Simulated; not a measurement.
Field gradients at the nuclei in CaMg14ZnO16

The cell is a Materials Project structure (computed, not necessarily an observed phase), atoms as given.

Space group P4/mmm (No. 123); a = 8.5979, c = 4.3247 Å.

```
site  Wyckoff  site symmetry       x       y       z
  Ca       1a          4/mmm  0.0000  0.0000  0.0000
 Mg2       2f           mmm.  0.5000  0.0000  0.0000
 Mg4       4m           m2m.  0.2557  0.0000  0.5000
 Mg6       4o           m2m.  0.2505  0.5000  0.5000
Mg12       4j           m.2m  0.2531  0.2531  0.0000
  Zn       1c          4/mmm  0.5000  0.5000  0.0000
 O17       4l           m2m.  0.0000  0.2633  0.0000
 O18       4n           m2m.  0.5000  0.2489  0.0000
 O21       4k           m.2m  0.2501  0.2501  0.5000
 O25       1b          4/mmm  0.0000  0.0000  0.5000
 O26       2e           mmm.  0.5000  0.0000  0.5000
 O28       1d          4/mmm  0.5000  0.5000  0.5000
```

One atom of each set is listed.

All values are calculated (DFT, PBE, plane waves and PAW, scalar-relativistic, 420 eV cutoff, Γ-centred 3×3×6 k-points, Fermi–Dirac smearing 0.02 eV), not measured.

V_zz is the principal component of the electric field gradient with the largest magnitude, η = (V_xx − V_yy)/V_zz and C_Q = eQV_zz/h.

Ca-43: I = 7/2, Q = -40.80 mb; Mg-25: I = 5/2, Q = 199.4 mb; Zn-67: I = 5/2, Q = 122.0 mb; 17O: I = 5/2, Q = -25.58 mb. Nuclear quadrupole moments: year-2017 set (Pyykkö).

```csv
site,atoms,first shell,V_zz (10²¹ V/m²),η,C_Q (MHz)
Ca,1,6 O at 2.16–2.26 Å,-3.67,0.00,3.62
Mg2,2,6 O at 2.04–2.16 Å,-1.66,0.03,-8.00
Mg4,4,6 O at 2.10–2.20 Å,0.14,0.79,0.655
Mg6,4,6 O at 2.15–2.16 Å,0.15,0.14,0.729
Mg12,4,6 O at 2.12–2.18 Å,-0.30,0.05,-1.43
Zn,1,6 O at 2.16 Å,0.63,0.00,1.85
O17,4,"5 Mg at 2.04–2.18 Å, 1 Ca at 2.26 Å",-2.50,0.12,1.55
O18,4,"5 Mg at 2.12–2.16 Å, 1 Zn at 2.16 Å",1.60,0.33,-0.990
O21,4,6 Mg at 2.15–2.16 Å,-0.11,0.47,0.066
O25,1,"2 Ca at 2.16 Å, 4 Mg at 2.20 Å",-5.61,0.00,3.47
O26,2,6 Mg at 2.10–2.16 Å,0.65,0.30,-0.401
O28,1,"4 Mg at 2.15 Å, 2 Zn at 2.16 Å",3.56,0.00,-2.20
```

An axis of threefold or higher order runs through Ca, Zn, O25 and O28, so V_zz lies along it and η is zero. At O17 V_zz points along its shortest bond, to Mg (within 1°). At O18 V_zz points along its one bond to Zn (within 1°).

Run time: a run of the calculation behind this (32 atoms in its input) needed 79 s of wall time on one thread of Arm Neoverse V1. Launch command: `dft run input.yaml --threads 1 --pin off --max-ram 2560MiB --backend cpu --events-out ev --progress --plain --runs-dir out`. The host was shared with other jobs. The program was a development build.
